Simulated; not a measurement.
# LaNiO3 (R-3c): other levels of theory at one geometry

An exercise on one series of results from a longer session: the logs are not shown, and one member is left open.

Method: DFT at several levels, plane waves, PAW.

1 further run of the same task is left out (it didn't finish).

**The system as given**

Symmetry: R-3c, No. 167, trigonal system. Conventional cell: a = 5.600 Å, b = 5.600 Å, c = 13.196 Å, α = 90.00°, β = 90.00°, γ = 120.00°. La (site symmetry 32) has 9 O at 2.42 to 2.76 Å as nearest neighbours. Ni (site symmetry -3) has 6 O at 1.99 Å as nearest neighbours. O (site symmetry 2) is surrounded by 2 Ni at 1.99 Å and 3 La at 2.42 to 2.76 Å.

As a file:

```
CELL_PARAMETERS angstrom
2.80003 1.61660 4.39852
-2.80003 1.61660 4.39852
0.00000 -3.23320 4.39852
ATOMIC_POSITIONS crystal
La 0.25000 0.25000 0.25000
La 0.75000 0.75000 0.75000
Ni 0.00000 0.00000 0.00000
Ni 0.50000 0.50000 0.50000
O 0.81805 0.68195 0.25000
O 0.25000 0.81805 0.68195
O 0.68195 0.25000 0.81805
O 0.18195 0.31805 0.75000
O 0.75000 0.18195 0.31805
O 0.31805 0.75000 0.18195
```

This cell comes from an earlier session at PBE+U (U_eff = 6.2 eV on Ni 3d): 11.946 Å³/atom at -0.04 GPa, on a 6×6×6 mesh, metallic, moments in the atoms' spheres Ni 1.38; O -0.14 μB.

Levels to run: PBE+U with U = 2 eV on Ni 3d; PBE+U with U = 6 eV on Ni 3d; PBE+U with U = 1 eV on Ni 3d. Hardware: 4 threads of AMD EPYC 7R43 (Zen 3), shared host.

Set-up of the first run:

input.yaml reads:

```yaml
crystal:
  lattice:
    - [2.8000336041, 1.6166001552, 4.3985228517]
    - [-2.8000336041, 1.6166001552, 4.3985228517]
    - [0.0, -3.2332003101, 4.3985228518]
  atoms:
    - { symbol: La, position: [0.25, 0.25, 0.25] }
    - { symbol: La, position: [0.75, 0.75, 0.75] }
    - { symbol: Ni, position: [0.0, 0.0, 0.0], spin: 1.52 }
    - { symbol: Ni, position: [0.5, 0.5, 0.5], spin: 1.52 }
    - { symbol: O, position: [0.8180520803, 0.6819479197, 0.25] }
    - { symbol: O, position: [0.25, 0.8180520803, 0.6819479197] }
    - { symbol: O, position: [0.6819479197, 0.25, 0.8180520803] }
    - { symbol: O, position: [0.1819479197, 0.3180520803, 0.75] }
    - { symbol: O, position: [0.75, 0.1819479197, 0.3180520803] }
    - { symbol: O, position: [0.3180520803, 0.75, 0.1819479197] }
basis:
  ecutwfc: 420
  ecutrho_ratio: 4
kpoints:
  mp_grid: { grid: [6, 6, 6] }
hamiltonian:
  xc: pbe
  hubbard: { sites: [{ species: Ni, l: d, u_eff: 2.0 }] }
scf:
  occupations: { method: gaussian, width: 0.05 }
  lower_state_search: "off"
output:
  forces: true
  stress: true
  eigenvalues: true
  populations: true
  hubbard: { sites: [{ species: La, l: f }, { species: Ni, l: d }] }
  dos: { projected: true, de: 0.02 }
magnetization:
  spin_polarized: true
checkpoint:
  read: start.run
  write: ck
  compress: false
  write_wavefunctions: false
  write_every: 100000
```

start.run holds the state of a PBE+U run on this cell.

On the command line:

```
> dft run input.yaml --threads 4 --pin off --max-ram 8192MiB --backend cpu --events-out ev --progress --plain --runs-dir out
```

Steps of the session up to this table: PBE+U with U = 2 eV on Ni 3d; PBE+U with U = 6 eV on Ni 3d; PBE+U with U = 1 eV on Ni 3d.

One table of the session follows, with a row left open; its other results are not shown here.

| level | pressure (GPa) | largest spin moment (μB) |
| --- | --- | --- |
| PBE+U with U = 1 eV on Ni 3d | -4.6 | 0.89 |
| PBE+U with U = 2 eV on Ni 3d | -4.1 | 0.99 |
| PBE+U with U = 6 eV on Ni 3d | ? | ? |
| PBE+U with U = 6.2 eV on Ni 3d | 0.0 | 1.38 |

**Question.** Estimate the row for PBE+U with U = 6 eV on Ni 3d.

**Answer.** pressure (GPa): -0.3; largest spin moment (μB): 1.37. In the column «pressure (GPa)» it lies between PBE+U with U = 2 eV on Ni 3d (-4.1) and PBE+U with U = 6.2 eV on Ni 3d (0.0).

The pressure runs from -4.6 GPa (PBE+U with U = 1 eV on Ni 3d) to 0.0 GPa (PBE+U with U = 6.2 eV on Ni 3d); a negative pressure means that level wants a smaller cell, a positive one a larger cell. Runs that start from the base's state can stay on it, so another U may have a lower state that wasn't reached. Total energies of different levels have different zeros and can't be compared.

Caveats from the session: Warnings in the runs' records: filled band counts differ across k points, stability check not made.

Cost: 4 timed runs behind this (inputs of 10 atoms) took 17 to 74 s of wall time each, on 4 threads of AMD EPYC 7R43 (Zen 3). The machines were shared, and the program was a development build.
